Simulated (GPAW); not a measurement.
Hf:

```
Hf
1.0
     4.96233    0.00000    0.00000
    -2.48116    4.29750    0.00000
     0.00000    0.00000    3.08623
Hf
3
Cartesian
  0.0000 0.0000 0.0000
  0.0000 2.8650 1.5431
  2.4812 1.4325 1.5431
```

This isn't the form of Hf at room conditions, which is hcp.

| Property | Result |
| --- | --- |
| Program | GPAW 26.7.0 |
| Task | relaxation of cell and atoms |
| Functional | PBEsol |
| Dispersion | D3 |
| Potentials or basis | PAW data sets generated in the run's folder for this functional |
| Cutoff | 600 eV |
| Basis | pw |
| k mesh | 5 × 5 × 6 |
| Occupations | fermi-dirac, width 0.05 eV |
| Spin | no spin polarisation |

At the start: pressure -5.5 GPa; volume 21.94 Å³/atom.

Task: Where does the relaxation end?

Result: Over 4 steps the energy falls by 19.8 meV/atom and the volume is 20.85 Å³/atom (-4.9 %); space group P6/mmm (No. 191, to 0.05 Å).

The path:
```tsv
step	energy change (eV)	largest force (eV/Å)	pressure (GPa)	volume (Å³)
1	0.0000	0.0000	-5.52	65.82
2	-0.0222	0.0000	-4.43	65.11
3	-0.0592	0.0000	0.22	62.44
4	-0.0593	0.0000	0.00	62.56
```

Final structure:
```
Hf
1.0
     4.87705    0.00000    0.00000
    -2.43853    4.22365    0.00000
     0.00000    0.00000    3.03697
Hf
3
Direct
  0.00000 0.00000 0.00000
  0.33333 0.66667 0.50000
  0.66667 0.33333 0.50000
```

Caveat: the real-space grid changes only in steps as the cell moves; pairwise dispersion overbinds metals, which lowers pressure and volume.

The PBEsol+D3 cell relaxation behind this (3 atoms in its input) took 2.1 min (wall time) on one thread of Arm Neoverse V1. The host was shared with other jobs, which can slow a run.
